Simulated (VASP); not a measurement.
# HgF2 under changes of volume

One of the cells (14.453 Å³/atom); the others are scaled copies at fixed shape and fractional positions:

```
Hg F
1.0
     0.00000    2.78834    2.78834
     2.78834    0.00000    2.78834
     2.78834    2.78834    0.00000
Hg F
1 2
Cartesian
  0.0000 0.0000 0.0000
  4.1825 4.1825 4.1825
  1.3942 1.3942 1.3942
```

```yaml
Program: VASP 6.6.1
Functional: PBE
Potentials_or_basis: VASP PAW PBE potentials, release 64 (Hg, F)
Cutoff: 520 eV
k_mesh: 8 × 8 × 8
Occupations: fermi-dirac, width 0.05 eV
Spin: no spin polarisation
```

| volume (Å³/atom) | energy over the lowest point (meV/atom) | pressure (GPa) |
| --- | --- | --- |
| 13.319 | 72.33 | 14.4 |
| 13.603 | 49.00 | 11.3 |
| 13.886 | 30.87 | 8.5 |
| 14.453 | 8.04 | 3.8 |
| 14.736 | ? | ? |
| 15.019 | 0.00 | 0.1 |

Q: What does the run at 14.736 Å³/atom give?

A: Energy over the lowest point 2.40 meV/atom; pressure 1.9 GPa.

Worked out: A Birch-Murnaghan fit of order 3 (a polynomial in V^(-2/3)) to the other rows has its minimum at 15.10 Å³/atom, just outside them, with B0 = V·E''(V) = 86 GPa and B' = 5.0. It gives 2.37 meV/atom at 14.736 Å³/atom, against the run's 2.40, and -dE/dV = 2.2 GPa, against 1.9.

Energies are extrapolated to zero smearing.

Run times: 6 timed runs behind this (PBE equation of state; inputs of 3 atoms) took 25 to 35 s of wall time each (median 27 s), on one MPI rank of Intel Xeon Platinum 8488C (Sapphire Rapids). Launch command: `mpirun -np 1 vasp_std > vasp.out`. The hosts were shared with other jobs, which can slow a run.
